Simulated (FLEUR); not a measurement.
# GeSe (Fm-3m) in FLEUR: further runs, part 3 of 3

FLEUR MaX-R8.1 (later development tree). Earlier steps stand in the parts before.

## Step 4: Single point, PBE (atoms moved at random, drawn with an rms of 0.05 Å)

inp.xml reads:

```xml
<?xml version="1.0" encoding="UTF-8" standalone="no"?>
<fleurInput fleurInputVersion="0.39">
   <comment>
      GeSe                                                                                                
   </comment>
   <calculationSetup>
      <cutoffs Kmax="3.8" Gmax="11.8" GmaxXC="11.8" numbands="0"/>
      <scfLoop itmax="60" minDistance="0.00001" maxIterBroyd="15" imix="Anderson" alpha="0.05" precondParam="0.0" spinf="2.0" sdNocoIR="T"/>
      <coreElectrons ctail="T" frcor="F" kcrel="0" coretail_lmax="0"/>
      <xcFunctional name="pbe" relativisticCorrections="F"/>
      <magnetism jspins="1"/>
      <soc l_soc="F" theta="0.0" phi="0.0" spav="F"/>
      <expertModes spex="0" secvar="F"/>
      <geometryOptimization l_f="T" forcealpha="1.0" forcemix="BFGS" epsdisp="0.0005" epsforce="0.0002"/>
      <ldaU l_linMix="F" mixParam="0.05" spinf="1.0"/>
   </calculationSetup>
   <cell>
      <bzIntegration valenceElectrons="38.0" mode="hist" fermiSmearingEnergy="0.00183747">
         <kPointListSelection listName="default-1"/>
         <!-- k-points included here -->
         <xi:include xmlns:xi="http://www.w3.org/2001/XInclude" href="kpts.xml"> </xi:include>
      </bzIntegration>
      <!-- symmetry operations included here -->
      <xi:include xmlns:xi="http://www.w3.org/2001/XInclude" href="sym.xml"> </xi:include>
      <bulkLattice scale="1.0">
         <bravaisMatrix>
            <row-1>    0.0000000000000000     5.3072082419598008     5.3072082419598008</row-1>
            <row-2>    5.3072082419598008     0.0000000000000000     5.3072082419598008</row-2>
            <row-3>    5.3072082419598008     5.3072082419598008     0.0000000000000000</row-3>
         </bravaisMatrix>
      </bulkLattice>
   </cell>
   <atomSpecies>
      <species name="Selenium (Se)" element="Se" atomicNumber="34">
         <mtSphere radius="2.38" gridPoints="783" logIncrement="0.016"/>
         <atomicCutoffs lmax="9" lnonsphr="7"/>
         <electronConfig flipSpins="F">
            <coreConfig>(1s1/2) (2s1/2) (2p1/2) (2p3/2) (3s1/2) (3p1/2) (3p3/2)</coreConfig>
            <valenceConfig>(3d3/2) (3d5/2) (4s1/2) (4p1/2) (4p3/2)</valenceConfig>
            <stateOccupation state="(4p1/2)" spinUp="0.666667" spinDown="0.666667"/>
            <stateOccupation state="(4p3/2)" spinUp="1.333333" spinDown="1.333333"/>
         </electronConfig>
         <energyParameters s="4" p="4" d="4" f="4"/>
         <lo type="SCLO" l="2" n="3" eDeriv="0"/>
         <lo type="SCLO" l="0" n="4" eDeriv="2"/>
         <lo type="SCLO" l="1" n="4" eDeriv="2"/>
         <lo type="SCLO" l="3" n="4" eDeriv="2"/>
      </species>
      <species name="Germanium (Ge)" element="Ge" atomicNumber="32">
         <mtSphere radius="2.38" gridPoints="783" logIncrement="0.016"/>
         <atomicCutoffs lmax="9" lnonsphr="7"/>
         <electronConfig flipSpins="F">
            <coreConfig>(1s1/2) (2s1/2) (2p1/2) (2p3/2)</coreConfig>
            <valenceConfig>(3s1/2) (3p1/2) (3p3/2) (4s1/2) (3d3/2) (3d5/2) (4p1/2) (4p3/2)</valenceConfig>
            <stateOccupation state="(4p1/2)" spinUp="0.333333" spinDown="0.333333"/>
            <stateOccupation state="(4p3/2)" spinUp="0.666667" spinDown="0.666667"/>
         </electronConfig>
         <energyParameters s="4" p="4" d="3" f="4"/>
         <lo type="SCLO" l="0" n="3" eDeriv="0"/>
         <lo type="SCLO" l="1" n="3" eDeriv="0"/>
         <lo type="SCLO" l="1" n="3" eDeriv="1"/>
         <lo type="HELO" l="2" n="4" eDeriv="0"/>
         <lo type="HELO" l="2" n="4" eDeriv="1"/>
         <lo type="SCLO" l="3" n="4" eDeriv="2"/>
      </species>
   </atomSpecies>
   <atomGroups>
      <atomGroup species="Selenium (Se)">
         <relPos label="                   1">-.4902260000 .4811910000 -.4958420000</relPos>
         <force calculate="T" relaxXYZ="TTT"/>
      </atomGroup>
      <atomGroup species="Germanium (Ge)">
         <relPos label="                   2">-.0205410000 .0114870000 -.0035740000</relPos>
         <force calculate="T" relaxXYZ="TTT"/>
      </atomGroup>
   </atomGroups>
   <output dos="F" band="F" slice="F">
      <checks vchk="F" cdinf="F"/>
      <bandDOS minEnergy="-.5*Htr" maxEnergy="0.5*Htr" sigma="0.015" storeEVData="T"/>
      <vacuumDOS vacdos="F" integ="F" star="F" nstars="0" locx1="0.0" locy1="0.0" locx2="0.0" locy2="0.0" nstm="0" tworkf="0.0"/>
      <unfoldingBand unfoldBand="F" supercellX="1" supercellY="1" supercellZ="1"/>
      <plotting iplot="0" polar="F">
         <plot TwoD="T" vec1="  1.0  0.0  0.0" vec2="  0.0  1.0  0.0" vec3="  0.0  0.0  1.0" zero="  0.0  0.0  0.0" file="plot"/>
      </plotting>
      <chargeDensitySlicing numkpt="0" minEigenval="0.0" maxEigenval="0.0" nnne="0" pallst="F"/>
      <specialOutput eonly="F"/>
      <moessbauerParams electricFieldGradient="T" isomerShift="T" coreHyperfine="T" valenceHyperfine="T"/>
      <magneticCircularDichroism mcd="F" energyLo="-10.0" energyUp="0.0"/>
   </output>
  <!-- We include the file relax.xml here to enable relaxations (see documentation) -->
  <xi:include xmlns:xi="http://www.w3.org/2001/XInclude" href="relax.xml"> <xi:fallback/> </xi:include>
</fleurInput>
```

crystal.txt reads:

```
GeSe
&input cartesian=F /
0.0000000000  2.8084536552  2.8084536552
2.8084536552  0.0000000000  2.8084536552
2.8084536552  2.8084536552  0.0000000000
1.8897261246
1.0 1.0 1.0

2
34 0.5097740000  0.4811910000  0.5041580000
32 -0.0205410000  0.0114870000  -0.0035740000

&kpt div1=8 div2=8 div3=8 gamma=T /
```

Potentials or basis: all-electron, FLAPW.

Launch:

```console
$ inpgen -f crystal.txt -profile fastHighL
$ # inp.xml edited to the form shown
$ fleur_MPI
```

Log:

```text
Welcome to FLEUR        (www.flapw.de)
      MaX-Release 8.1          (www.max-centre.eu)

 ========== k-point set info ==========
 Selected k-point list: default-1
 k-point list type: mesh
 8 x 8 x 8
 Number of k points: 260

 ------------Calculation Setup---------------------------
 Number of MPI-tasks      :            1
 Number of PE/node        :            1
 Number of OMP-threads    :            1
 Most efficient MPI parallelization for:
           1           2           4           5          10          13          20          26          52          65         130         260
 Additional eigenvalue parallelization possible
 Number of basis functions:          374
 Approximate size of matrices (H+S) per k-point:         0.004 GB
 --------------------------------------------------------
 Iteration:     1   Distance:       4.42663677 me/bohr^3
 Iteration:     2   Distance:       4.01153424 me/bohr^3
 Iteration:     3   Distance:       2.04121463 me/bohr^3
 Iteration:     4   Distance:       0.86980340 me/bohr^3
 Iteration:     5   Distance:       0.68705755 me/bohr^3
 Iteration:     6   Distance:       0.09679902 me/bohr^3
 Iteration:     7   Distance:       0.08007062 me/bohr^3
 Iteration:     8   Distance:       0.03494003 me/bohr^3
 Iteration:     9   Distance:       0.00410869 me/bohr^3
 Iteration:    10   Distance:       0.00551525 me/bohr^3
 Iteration:    11   Distance:       0.00103959 me/bohr^3
 Iteration:    12   Distance:       0.00018463 me/bohr^3
 Iteration:    13   Distance:       0.00019927 me/bohr^3
 Iteration:    14   Distance:       0.00007106 me/bohr^3
 Iteration:    15   Distance:       0.00001159 me/bohr^3
 Iteration:    16   Distance:       0.00001017 me/bohr^3
 Iteration:    17   Distance:       0.00000461 me/bohr^3
 Reset of history

 ********************************************************************
 Run finished successfully
 Stop message:
   Structural relaxation: new displacements generated
 ********************************************************************
```

Run time: 13 min. Hardware: 1 thread of Arm Neoverse V2, shared host; peak memory 0.21 GiB.

What came out:

| Item | Value |
| --- | --- |
| Free energy | -123249.5463 eV |
| Largest force | 0.089 eV/Å |
| Band gap on the k mesh | 0.18 eV, direct |
| Valence electrons inside the program's atomic spheres | Se 14.41; Ge 20.23 (radii Se 2.38, Ge 2.38 bohr) |

Forces on the atoms (eV/Å):
```
Se  -0.043  0.077  0.000
Ge   0.043 -0.078  0.000
```

Levels at points of the mesh, in eV from the valence-band top:
```
           k point  band 15  band 16  band 17  band 18  band 19  band 20  band 21  band 22  band 23  band 24
(0.00, 0.00, 0.00)   -14.96    -5.48    -2.40    -2.33    -2.32     3.91     3.92     4.10     5.98     6.13
(0.00, 0.00, 0.50)   -13.48    -9.55    -2.18    -2.14     0.00     0.18     0.69     0.75     9.35    10.84
(0.00, 0.50, 0.00)   -13.50    -9.51    -2.20    -2.11    -0.20     0.36     0.64     0.72     9.30    10.95
(0.00, 0.50, 0.50)   -13.17    -7.43    -6.33    -4.20    -4.18     2.69     5.67     5.72     6.94    10.87
(0.50, 0.00, 0.00)   -13.50    -9.51    -2.20    -2.11    -0.20     0.36     0.64     0.72     9.30    10.95
(0.50, 0.00, 0.50)   -13.16    -7.55    -6.22    -4.20    -4.19     2.76     5.64     5.66     6.98    10.88
(0.50, 0.50, 0.00)   -13.18    -7.35    -6.41    -4.23    -4.14     2.65     5.66     5.78     6.92    10.87
(0.50, 0.50, 0.50)   -13.48    -9.55    -2.18    -2.14     0.00     0.18     0.69     0.75     9.35    10.84
```

Core levels (eV from the Fermi level):
```csv
atom,levels
1 Se,"1s1/2 -12496.0, 2s1/2 -1601.4, 2p1/2 -1436.1, 2p3/2 -1394.3, 3s1/2 -208.4, 3p1/2 -151.9, 3p3/2 -146.0"
2 Ge,"1s1/2 -10954.2, 2s1/2 -1367.3, 2p1/2 -1215.8, 2p3/2 -1183.9"
```

A k mesh can miss the band edges.
